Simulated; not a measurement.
LaP under changes of volume

One of the cells (27.339 Å³/atom); the others are scaled copies at fixed shape and fractional positions:

```xyz
2
Lattice="0.0000 3.0125 3.0125 3.0125 0.0000 3.0125 3.0125 3.0125 0.0000" Properties=species:S:1:pos:R:3 pbc="T T T"
La    0.0000    0.0000    0.0000
P     3.0125    3.0125    3.0125
```

```yaml
Program: an electronic-structure code
Functional: PBEsol
Potentials_or_basis: all-electron LAPW, scalar-relativistic
Cutoff: 164 eV (chosen from the basis error)
Basis_error_allowed: 0.0005 eV/atom
k_mesh: 8 × 8 × 8
Occupations: fermi-dirac, width 0.05 eV
Spin: no spin polarisation
```

```tsv
volume (Å³/atom)	energy over the lowest point (meV/atom)	pressure (GPa)
25.699	?	?
26.245	2.09	1.4
26.792	0.00	-0.2
27.339	3.17	-1.7
27.886	11.15	-3.0
28.432	23.51	-4.2
28.979	39.84	-5.3
```

Problem. What does the run at 25.699 Å³/atom give?

Solution. Energy over the lowest point 9.98 meV/atom; pressure 3.2 GPa.

Worked out: A Birch-Murnaghan fit of order 3 (a polynomial in V^(-2/3)) to the other rows has its minimum at 26.73 Å³/atom with B0 = V·E''(V) = 76 GPa and B' = 3.6. It gives 9.97 meV/atom at 25.699 Å³/atom, against the run's 9.98, and -dE/dV = 3.2 GPa, against 3.2.

Energies are extrapolated to zero smearing.

Timing: 7 timed runs behind this (PBEsol single point; inputs of 2 atoms) needed 2.6 to 2.9 s of wall time each (median 2.6 s), on 2 threads of AMD EPYC 7R43 (Zen 3). Launch command: `dft run input.yaml --threads 2 --pin off --max-ram 6144MiB --backend cpu --events-out ev --progress --plain --runs-dir out`. The hosts were shared with other jobs. The program was a development build.
